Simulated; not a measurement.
# RhPb: strain energy, fitted

RhPb, P6/mmm, a = 5.705 Å, c = 4.459 Å. The structure is a COD entry; whether it is the stable form wasn't checked. The program: r2SCAN, PAW, 500 eV, Γ-centred 6×6×8 mesh on 6 atoms, Gaussian smearing 0.10 eV; no spin polarisation. Series: biaxial strain in the a-b plane, c and atoms relaxed; x is the strain in per cent. y is the free energy over the unstrained cell, V0 = 20.947 Å³/atom.

```tsv
x (%)	y (meV/atom)
-6.0	152.08
-4.0	63.04
-2.0	?
0.0	0.00
2.0	12.19
4.0	45.09
6.0	93.10
```

Fit y = c2 x² + c3 x³ to the other rows, turn c2 into a modulus, and predict the missing energy.

Least squares on the rows shown. y = 3.4005 x² − 0.13685 x³. In eV per unit strain² c2 is 34.01; M is the biaxial modulus (E = M V0 ε²): 34.01 × 160.2 / (20.947) = 260 GPa. At x = -2.0 the fit asked for gives 14.70 meV/atom. The run gave 14.46 meV/atom, so the fit is 0.24 meV/atom too high, within the rms miss on the fitted rows (0.32 meV/atom).

Spin–orbit coupling is left out, which can shift energies with elements as heavy as these.

Wall time of the runs with 6 atoms in the input, where recorded: r2SCAN single point, 13 s; r2SCAN cell relaxation (6 runs), 58 to 73 s each. They ran on one thread of Intel Xeon 6975P-C (Granite Rapids). This isn't a like-for-like benchmark. The hosts were shared, so the times are rough. The program was a development build.
